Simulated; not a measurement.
BCl3 on a (110) slab of Bi (R-3m (No. 166)), 3 planes, outer planes Bi (top) and Bi (bottom), 1 a cell of 61.0 Å², relaxed and still whole (its atoms last):

```yaml
crystal:
  lattice:
    - [9.37137, 0.00000, 0.00000]
    - [0.30119, 6.51224, 0.00000]
    - [0.00000, 0.00000, 25.33749]
  atoms:
    - { symbol: Bi, position: [0.01288, 0.26288, 0.31574] }
    - { symbol: Bi, position: [0.51288, 0.26288, 0.31574] }
    - { symbol: Bi, position: [0.98712, 0.73712, 0.31574] }
    - { symbol: Bi, position: [0.48712, 0.73712, 0.31574] }
    - { symbol: Bi, position: [0.73845, 0.66845, 0.40164] }
    - { symbol: Bi, position: [0.23940, 0.66609, 0.40131] }
    - { symbol: Bi, position: [0.76228, 0.17458, 0.40049] }
    - { symbol: Bi, position: [0.26111, 0.17324, 0.40042] }
    - { symbol: Bi, position: [0.50586, 0.27812, 0.48516] }
    - { symbol: Bi, position: [0.00631, 0.27254, 0.48667] }
    - { symbol: Bi, position: [0.49185, 0.73017, 0.48846] }
    - { symbol: Bi, position: [0.99432, 0.72433, 0.48853] }
    - { symbol: B, position: [0.62980, 0.15578, 0.62141] }
    - { symbol: Cl, position: [0.45513, 0.08972, 0.63547] }
    - { symbol: Cl, position: [0.75585, 0.96485, 0.60134] }
    - { symbol: Cl, position: [0.68044, 0.40823, 0.62954] }
```

These are results of DFT PBE+D3(BJ), scalar-relativistic, plane waves, PAW, not measurements. Settings: cutoff 420 eV, Γ-centred mesh 2×3×1 on the computed 16-atom cell, Gaussian smearing of 0.10 eV; no spin polarisation. The cell repeats along c with a dipole correction in the vacuum.

It binds with 0.48 eV a molecule against the clean slab and the free molecule (no zero-point or thermal terms); its shortest contact is B–Bi 3.72 Å. Take first-order desorption with no barrier to adsorption, no reaction on the face and an assumed prefactor of 10^13 s⁻¹.

Q: How long does a molecule stay at 473 K?

A: τ = ν⁻¹·exp(E/k_BT) with k_BT = 0.0408 eV: E/k_BT = 11.8, so τ ≈ 1×10^-8 s. At about one hit a site a second (10⁻⁶ mbar) the coverage is near τ × 1 s⁻¹, so a layer needs roughly 8×10^1 mbar.

Q: Where does its peak lie in a desorption experiment heated at 5 K/s?

A: The peak obeys E/(k_B·T_p²) = (ν/β)·exp(−E/k_BT_p). Solving gives T_p ≈ 185 K (E/k_BT_p = 30.1). An error of 0.1 eV in E moves it by about 39 K, and larger molecules have larger prefactors, which lowers it.

Q: Is this physisorption or chemisorption?

A: The tightest contact, Cl–Bi 3.91 Å, is 1.56 times the sum of covalent radii, and deformation and lateral interaction add up to -0.14 eV; under 0.01 e cross the plane between them. This is physisorption.

The clean reference is an ideal cut relaxed in this small cell. Real faces with dangling bonds reconstruct or are passivated, and a lower clean face would weaken the binding, shorten τ and lower T_p.

Wall times, where recorded: PBE+D3(BJ) single point (3 runs, 4 to 16 atoms), 3.9 to 32 s each; PBE+D3(BJ) cell relaxation (2 atoms), 18 s; PBE+D3(BJ) relaxation (4 runs, 4 to 16 atoms), 14 s to 18 min each. They ran on 4 threads of Arm Neoverse V1 or Arm Neoverse V2. Launch command of the longest: `dft run input.yaml --threads 4 --pin off --max-ram 10240MiB --backend cpu --events-out ev --progress --plain --runs-dir out`. The times give a sense of scale, and aren't a controlled comparison. The hosts were shared, and the program was a development build.
